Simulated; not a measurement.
**Li2O under changes of volume**

One of the cells (8.399 Å³/atom); the others are scaled copies at fixed shape and fractional positions:

```
O Li
1.0
     0.00000    2.32685    2.32685
     2.32685    0.00000    2.32685
     2.32685    2.32685    0.00000
O Li
1 2
Direct
  0.00000 0.00000 0.00000
  0.25000 0.25000 0.25000
  0.75000 0.75000 0.75000
```

The cell comes from a database or a generator and needn't be the stable form of this composition.

```yaml
Program: an electronic-structure code
Functional: PBE
Potentials_or_basis: all-electron LAPW, scalar-relativistic
Cutoff: 278 eV (chosen from the basis error)
Basis_error_allowed: 0.001 eV/atom
k_mesh: 10 × 10 × 10
Occupations: fermi-dirac, width 0.05 eV
Spin: no spin polarisation
```

```tsv
volume (Å³/atom)	energy over the lowest point (meV/atom)	pressure (GPa)	gap on the mesh (eV)
7.895	3.84	3.7	5.06
8.063	0.98	1.8	5.02
8.231	0.00	0.1	4.98
8.399	0.73	-1.5	4.94
8.567	3.00	-2.9	4.90
8.735	6.67	-4.1	4.82
8.903	?	?	?
```

**Question.** What does the run at 8.903 Å³/atom give?

**Answer.** Energy over the lowest point 11.61 meV/atom; pressure -5.3 GPa; gap on the mesh 4.69 eV.

Worked out: A Birch-Murnaghan fit of order 3 (a polynomial in V^(-2/3)) to the other rows has its minimum at 8.24 Å³/atom with B0 = V·E''(V) = 79 GPa and B' = 3.9. It gives 11.61 meV/atom at 8.903 Å³/atom, against the run's 11.61, and -dE/dV = -5.3 GPa, against -5.3. A parabola through the other rows of the gap, of slope -3.61 eV per unit of ln V there, extrapolates to 4.76 eV, against the run's 4.69.

Energies are extrapolated to zero smearing.

A mesh can miss the band edges.

Cost: 7 timed runs behind this (PBE single point; inputs of 3 atoms) took 2.5 to 2.7 s of wall time each (median 2.6 s), on 2 threads of Arm Neoverse V1. Launch command: `dft run input.yaml --threads 2 --pin off --max-ram 6144MiB --backend cpu --events-out ev --progress --plain --runs-dir out`. The hosts were shared with other jobs. The program was a development build.
